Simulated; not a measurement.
Least gaps of 7 solids at two levels of theory, each on its r2SCAN cell, computed with a plane-wave code; one solid is withheld. DDH-PBE0 takes one over PBE's ε∞ as its share of exact exchange. Hybrids mostly run on coarser meshes. The set is drawn from solids with one anion, without Pb, Bi, Tl or Hg, whose band edges agree at both levels. The values are computed, spin-unpolarised, and not measurements.

```
                    solid  r2SCAN (eV)  DDH-PBE0 (eV)           edges, r2SCAN
         In2O3 (corundum)         1.80           2.95  (0, 0.193, -0.198) → Γ
           SrO (rocksalt)         3.80           5.65                   Γ → X
SrZrO3 (cubic perovskite)         3.90           5.33                   R → Γ
           MgO (rocksalt)         5.68           7.92                       Γ
          SiO2 (P4_12_12)         6.35          10.24                       Γ
            SiO2 (P3_121)         6.60          10.18                   K → Γ
```

Q: Fit a straight line y = a x + b, with x the r2SCAN gap and y the DDH-PBE0 gap.

A: n = 6, Σx = 28.130, Σy = 42.270, Σx² = 149.035, Σxy = 224.765. Then a = (nΣxy − ΣxΣy)/(nΣx² − (Σx)²) = 1.550 and b = (Σy − aΣx)/n = -0.223 eV. The standard error of a is 0.134, and the residuals are In2O3 +0.38, SrO -0.02, SrZrO3 -0.49, MgO -0.66, SiO2 +0.62, SiO2 +0.17 eV.

Q: TiO2 (anatase) has an r2SCAN gap of 2.53 eV. Predict its DDH-PBE0 gap.

A: 1.550 × 2.53 + (-0.223) = 3.70 eV; the run gives 3.46 eV. The miss, -0.24 eV, is within the scatter of the fitted rows (largest residual 0.66 eV).

Q: Is the correction a rigid shift, or does it grow with the gap?

A: The slope, 1.550 ± 0.134, differs from one by more than twice its error, so the correction grows with the gap; a rigid shift would be +2.36 eV. The row-by-row corrections run from +1.15 to +3.89 eV.

No spin-orbit coupling is included; it can move band edges with weight on the heavy atoms by tenths of an eV.

Where an edge lies off the special points, it is a point of the mesh or the k point where a search put PBE's edge or least direct gap, reused for the other functionals, whose own edges may lie a little apart.

The meshes of the hybrids are coarse, so their gaps aren't converged to the digits shown.

Run times: 42 timed runs behind this (inputs of 2 to 12 atoms) took 0.32 s to 3.6 min of wall time each (median 11 s), on 2 to 8 threads of various AMD EPYC, Arm Neoverse and Intel Xeon processors, plus one NVIDIA H100 GPU for 2 of the runs. For example: PBE band structure (7 runs), 0.32 to 17 s each on 2 to 8 threads; r2SCAN single point (7 runs), 0.54 to 15 s each on 2 to 8 threads; PBE relaxation (7 runs), 1.8 to 73 s each on 2 to 8 threads; r2SCAN relaxation (7 runs), 1.7 to 51 s each on 2 to 8 threads. Each time covers all that its run computed. The hosts were shared, so the times are rough. The program was a development build.
